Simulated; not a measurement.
CaHBr under changes of volume

One of the cells (19.625 Å³/atom); the others are scaled copies at fixed shape and fractional positions:

```
CELL_PARAMETERS angstrom
3.85800 0.00000 0.00000
0.00000 3.85800 0.00000
0.00000 0.00000 7.91100
ATOMIC_POSITIONS crystal
Br 0.50000 0.00000 0.33000
Br 0.00000 0.50000 0.67000
Ca 0.50000 0.00000 0.86000
Ca 0.00000 0.50000 0.14000
H 0.50000 0.50000 0.00000
H 0.00000 0.00000 0.00000
```

| Item | Value |
| --- | --- |
| Program | unnamed code |
| Functional | PBE |
| Potentials or basis | built-in PAW |
| Cutoff | 420 eV (not typed: the program's choice for these potentials) |
| k mesh | 7 × 7 × 4 |
| Occupations | fermi-dirac, width 0.05 eV |
| Spin | no spin polarisation |

```csv
volume (Å³/atom),energy over the lowest point (meV/atom),pressure (GPa),gap on the mesh (eV),largest force (eV/Å)
18.447,23.40,4.3,3.83,1.305
18.840,14.15,3.2,3.82,1.248
19.232,7.42,2.3,3.81,1.193
19.625,?,?,?,?
20.017,0.54,0.6,3.79,1.091
20.410,0.00,-0.1,3.78,1.043
20.802,1.15,-0.8,3.76,0.996
```

Q: What does the run at 19.625 Å³/atom give?

A: Energy over the lowest point 2.95 meV/atom; pressure 1.4 GPa; gap on the mesh 3.80 eV; largest force 1.141 eV/Å.

Worked out: A Birch-Murnaghan fit of order 3 (a polynomial in V^(-2/3)) to the other rows has its minimum at 20.33 Å³/atom with B0 = V·E''(V) = 37 GPa and B' = 4.0 at fixed shape and positions, which overstates the stiffness. It gives 2.95 meV/atom at 19.625 Å³/atom, against the run's 2.95, and -dE/dV = 1.4 GPa, against 1.4. A straight line through the other rows of the gap, of slope -0.552 eV per unit of ln V, gives 3.80 eV, against the run's 3.80.

Energies are extrapolated to zero smearing.

Caveats: odd divisions of the mesh miss points on the zone boundary, where band edges often lie, so the gap on the mesh can be too wide; forces of over 1 eV/Å show positions far from the minimum, so gaps and moduli don't describe the material at rest (some runs).

A mesh can miss the band edges. Spin-orbit coupling on Br is left out.

Time and hardware: 7 timed runs behind this (PBE single point; inputs of 6 atoms) took 3.2 to 4.7 s of wall time each (median 3.4 s), on one thread of Intel Xeon at 2.3 GHz. Launch command: `dft run input.yaml --threads 1 --pin off --max-ram 3584MiB --backend cpu --events-out ev --progress --plain --runs-dir out`. The hosts were shared, and the program was a development build.
